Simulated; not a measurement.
# In3GaN4 (P3m1) under several functionals

Plane-wave DFT with scalar-relativistic PAW potentials. The same structure was relaxed (cell and atoms, symmetry kept) in separate runs at each level. Whether it is the stable form of this composition wasn't checked. No spin polarisation.

Q: How do the levels LDA, PBE, PBEsol, r2SCAN compare?

A:
| level | cutoff (eV) | k mesh | V (Å³/atom) | a (Å) | c (Å) | gap (eV) | B0 (GPa) |
| --- | --- | --- | --- | --- | --- | --- | --- |
| LDA | 420 | 12×12×4 | 14.048 | 3.413 | 11.140 | 0.07 | – |
| PBEsol | 420 | 12×12×4 | 14.449 | 3.447 | 11.235 | 0.00 | 143 |
| r2SCAN | 500 | 12×12×4 | 14.537 | 3.455 | 11.249 | 0.28 | 149 |
| PBE | 420 | 12×12×4 | 14.991 | 3.491 | 11.366 | 0.00 | – |

The usual order of volumes, LDA < PBEsol < PBE, holds here (14.048, 14.449, 14.991 Å³/atom). As a rule LDA overbinds; PBEsol, built on the gradient expansion of slowly varying densities, lies between LDA and PBE; PBE's stronger gradient term for exchange weakens bonds. r2SCAN lies 3.0 % under PBE in volume. Each gap belongs to its own cell, so it mixes the functional's effect with that of the volume; gaps are the least found on the k mesh or on a band path.

Run times: 12 of the runs behind this (inputs of 8 atoms) took 48 s to 3.4 min of wall time each (median 98 s), on 2 threads of various Arm Neoverse and Intel Xeon processors. The hosts were shared, and the program was a development build.
